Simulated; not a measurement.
## YSi$_{2}$Rh$_{2}$ (I4/mmm)

All numbers below come from DFT PBEsol, scalar-relativistic, plane waves, PAW.

Cutoff 420 eV; k points 12×12×12 on the computed 5-atom cell (Γ-centred); Gaussian smearing, width 0.10 eV; no spin polarisation.

The structure is relaxed at this level of theory with its symmetry kept. Whether it is the stable form of this composition wasn't checked.

```xyz
5
Lattice="-2.0060 2.0060 4.9605 2.0060 -2.0060 4.9605 2.0060 2.0060 -4.9605" Properties=species:S:1:pos:R:3 pbc="T T T"
Y     0.0000    0.0000    0.0000
Si    0.0000    0.0000    3.7517
Si    0.0000    0.0000    6.1692
Rh    0.0000    2.0060    2.4802
Rh    2.0060    0.0000    2.4802
```

- Space group: I4/mmm (No. 139)
- Volume per atom: 107.8 bohr³
- Formation energy from the elements' standard states (uncorrected): -1.184 eV/atom
- Kohn–Sham band gap: none (metal)
- Density of states at the Fermi level: 2.20 states/eV per cell
- Löwdin character within 0.5 eV of the Fermi level: Rh 4d 39 %, Y 4d 29 %, Si 3p 22 %, unprojected 4 %
- Bulk modulus: 167 GPa
- Its pressure derivative: 4.9
- Bader charges (e): Y (1 in the cell) 1.65, Si (2 in the cell) 0.25, Rh (2 in the cell) -1.07

Cost: 9 of the runs behind this needed 0.85 s to 2.7 min of wall time each (median 2.1 min), on 1 to 4 threads of Arm Neoverse V1 (where recorded). Some hosts were shared, and the program was a development build.
